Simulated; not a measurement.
Crystal: CuI.

```
CELL_PARAMETERS angstrom
4.31000 0.00000 0.00000
-2.15500 3.73257 0.00000
0.00000 0.00000 7.09000
ATOMIC_POSITIONS crystal
I 0.66667 0.33333 0.88500
I 0.33333 0.66667 0.38500
Cu 0.66667 0.33333 0.50000
Cu 0.33333 0.66667 0.00000
```

Measurements of this composition are mostly on another form, of space group No. 216.

Base run:

```yaml
Program: an electronic-structure code
Functional: LDA
Potentials_or_basis: all-electron LAPW, scalar-relativistic
Cutoff: 263 eV (chosen from the basis error)
Basis_error_allowed: 0.002 eV/atom
k_mesh: 7 × 7 × 4
Occupations: fermi-dirac, width 0.05 eV
Spin: no spin polarisation
```

Its results: band gap on the k mesh 0.92 eV, direct; pressure -5.0 GPa; largest force 0.109 eV/Å.

The run is repeated on the same cell with these changes: functional from LDA to r2SCAN. What comes out?

Band gap on the k mesh 1.59 eV, direct; pressure -1.6 GPa; largest force 0.141 eV/Å.

r2SCAN gives the wider gap, since meta-GGAs in the generalised Kohn-Sham scheme recover part of the derivative discontinuity.

Caveats: spin-orbit coupling is left out, which moves the levels of the heavy elements.

Wall time of the runs with 4 atoms in the input: LDA band structure, 41 s; r2SCAN band structure, 42 s. They ran on 2 threads of AMD EPYC 7R13 (Zen 3). This isn't a like-for-like benchmark. The hosts were shared, and the program was a development build.
